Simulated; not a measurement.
**Point defect: Tl on an In site in InP**

These are results of DFT PBE, scalar-relativistic, plane waves, PAW, not measurements. Settings: 420 eV cutoff, 2×2×2 k-mesh, shifted by half a step, Gaussian smearing of 0.01 eV, collinear spin in charge +1 alone.

Host crystal, relaxed:

```
CELL_PARAMETERS angstrom
4.20628 0.00000 0.00000
-2.10314 3.64274 0.00000
0.00000 0.00000 6.90505
ATOMIC_POSITIONS crystal
In 0.66667 0.33333 0.50017
In 0.33333 0.66667 0.00017
P 0.66667 0.33333 0.87483
P 0.33333 0.66667 0.37483
```

Supercell of 48 atoms, rows in host cell vectors: 2 2 1; -2 0 1; 0 -2 1. Atoms relax at the host's cell, keeping the symmetry that the supercell leaves at the site. The cell is small, so energies carry finite-size errors of tenths of an eV. The host's Kohn–Sham gap is 0.50 eV. Atoms are taken from and returned to the elements' standard states. Charged cells are corrected for image charges with the computed static dielectric tensor (mean 14.2) and aligned with the host's potential at far atoms (alignment terms reach 0.05 eV). No band-filling term is added, and the Fermi level counts from the host's valence band top.

Spin-orbit coupling is left out, which matters for the bands and energies of heavy elements. Starting moments were lost in some runs.

Defect: Tl on an In site at (0.667, 0.333, 0.500) of the host cell.

Task: What is the formation energy of the neutral defect?

Result: 0.92 eV.

Task: Does the neutral defect carry a moment, and how do its surroundings relax?

Result: The neutral run had no spin polarisation, so a moment wasn't tested. The nearest neighbours before are 3 P at 2.58 Å, 1 P at 2.59 Å; after relaxation the atoms near the site are 4 P at 2.63 Å; the largest move is 0.05 Å.

Task: Charges +1, 0 were computed. Which is stable where in the gap?

Result: Among the charges computed the stable one is 0 at the valence band top and stays so across the gap. In charge +1 the extra carrier would gain by moving to a band edge of the host, so it isn't bound in the gap. In charge +1 the cell has partly filled bands: a level of the defect may be part filled, the carrier may sit in the host's bands, or levels may cross between the k points, so transitions that involve it are doubtful. Levels between neighbouring charges: (+1/0) -0.22 eV.

Cost: 6 of the runs behind this took 5.6 s to 2.5 min of wall time each (median 32 s), on 1 to 4 threads of Arm Neoverse V1 or Arm Neoverse V2 (where recorded). For example: PBE single point, 33 s on 4 threads; PBE relaxation (2 runs), 2.2 to 2.5 min each on 4 threads. Launch command of the longest: `dft run input.yaml --threads 4 --pin off --max-ram 6144MiB --backend cpu --events-out ev --progress --plain --runs-dir out`. This isn't a like-for-like benchmark. Some machines were shared, so the times are rough. The program was a development build.
